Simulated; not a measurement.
# SnSb: response to strain

Aim: deform SnSb (equal xy, yz and zx engineering shear strains of +2 %) and compute stress, forces and field gradients with LAPW, PAW and all-electron datasets made for the crystal.

Computed with an electronic-structure code (DFT PBEsol, scalar-relativistic, unless a step's input says otherwise).

## (1) The system as given

The structure is cubic, space group Pm-3m (No. 221). The conventional cell has a = 3.502 Å, b = 3.502 Å, c = 3.502 Å, α = 90.00°, β = 90.00°, γ = 90.00°. Sn (site symmetry m-3m) is surrounded by 8 Sb at 3.03 Å. Sb (site symmetry m-3m) is surrounded by 8 Sn at 3.03 Å.

Structure file:

```cif
data_structure
_symmetry_space_group_name_H-M 'Pm-3m'
_symmetry_Int_Tables_number 221
_cell_length_a 3.5020
_cell_length_b 3.5020
_cell_length_c 3.5020
_cell_angle_alpha 90.000
_cell_angle_beta 90.000
_cell_angle_gamma 90.000
_cell_volume 42.95
loop_
_atom_site_label
_atom_site_type_symbol
_atom_site_symmetry_multiplicity
_atom_site_Wyckoff_symbol
_atom_site_fract_x
_atom_site_fract_y
_atom_site_fract_z
_atom_site_occupancy
Sn1 Sn 1 b 0.50000 0.50000 0.50000 1
Sb1 Sb 1 a 0.00000 0.00000 0.00000 1
```

The file gives the conventional cell by its symmetry; the runs use the cell typed in the input.

Atoms are numbered in the order of the input: Sn1, Sb2.

## (2) The deformed structure

Space group Pm-3m before, R-3m after.

## (3) Full-potential LAPW

Input file input.yaml:

```yaml
crystal:
  lattice:
    - [3.502, 0.03502, 0.03502]
    - [0.03502, 3.502, 0.03502]
    - [0.03502, 0.03502, 3.502]
  atoms:
    - { symbol: Sn, position: [0.5, 0.5, 0.5] }
    - { symbol: Sb, position: [0.0, 0.0, 0.0] }
kpoints:
  mp_grid: { grid: [9, 9, 9] }
  band_path:
    path:
      - [0.0, 0.0, 0.0]
      - [0.5, 0.5, 0.5]
      - [0.5193194925, 0.4806805075, 0.5]
      - [0.5, -0.4806805075, 0.4806805075]
      - [0.5, 0.0, 0.0]
      - [0.0, 0.0, 0.0]
      - [0.4903402537, -0.4903402537, 0.0]
      - [0.5096597463, 0.0, 0.4903402537]
      - [0.5, 0.0, 0.5]
    npoints: 5
scf:
  occupations: { method: fermi_dirac, width: 0.05 }
hamiltonian:
  xc: pbesol
  pseudopotentials: { kind: all_electron, lapw: { basis_error: 0.00025 } }
output:
  forces: true
  stress: true
  eigenvalues: true
```

Launch:

```sh
> dft run input.yaml --threads 1 --pin off --max-ram 3072MiB --backend cpu --events-out ev --progress --plain --runs-dir out
```

## (4) PAW on the default files

Input file input.yaml:

```yaml
crystal:
  lattice:
    - [3.502, 0.03502, 0.03502]
    - [0.03502, 3.502, 0.03502]
    - [0.03502, 0.03502, 3.502]
  atoms:
    - { symbol: Sn, position: [0.5, 0.5, 0.5] }
    - { symbol: Sb, position: [0.0, 0.0, 0.0] }
kpoints:
  mp_grid: { grid: [9, 9, 9] }
scf:
  occupations: { method: fermi_dirac, width: 0.05 }
hamiltonian:
  xc: pbesol
  pseudopotentials: { kind: paw }
output:
  forces: true
  stress: true
  eigenvalues: true
  efg: { contact_densities: true }
  write_density: true
  write_potential: true
  elf: true
  volumetric_format: npy
```

## (5) All-electron PAW on datasets made for the crystal

Changes to input.yaml since step 4:

```diff
@@ -14,3 +14,3 @@
   xc: pbesol
-  pseudopotentials: { kind: paw }
+  pseudopotentials: { kind: all_electron, datasets: crystal }
 output:
@@ -20,5 +20 @@
   efg: { contact_densities: true }
-  write_density: true
-  write_potential: true
-  elf: true
-  volumetric_format: npy
```

(Steps that only read results are left out.)

**Question.** What will these runs give? Wanted: pressure; largest shear or deviatoric stress.

As calculated:

| quantity | value |
| --- | --- |
| pressure | LAPW 18.64, PAW 18.63, crystal datasets 18.65 GPa |
| largest shear or deviatoric stress (LAPW) | 0.04 GPa |

The largest part of the stress beyond the pressure is 0.04 GPa in size; the atoms are carried along and not relaxed. No run of the undeformed cell stands beside it, so the pressure holds what the given cell had before the change. PAW: stress within 0.01 GPa of LAPW. Crystal datasets: stress within 0.01 GPa of LAPW. Spin-orbit coupling is left out, though the cell holds Sb; in elements this heavy it can shift bands and gaps by tenths of an eV.

Timing: 3 timed runs behind this (inputs of 2 atoms) took 4 to 19 s of wall time each, on one thread of Intel Xeon 6975P-C (Granite Rapids). The hosts were shared, and the program was a development build.
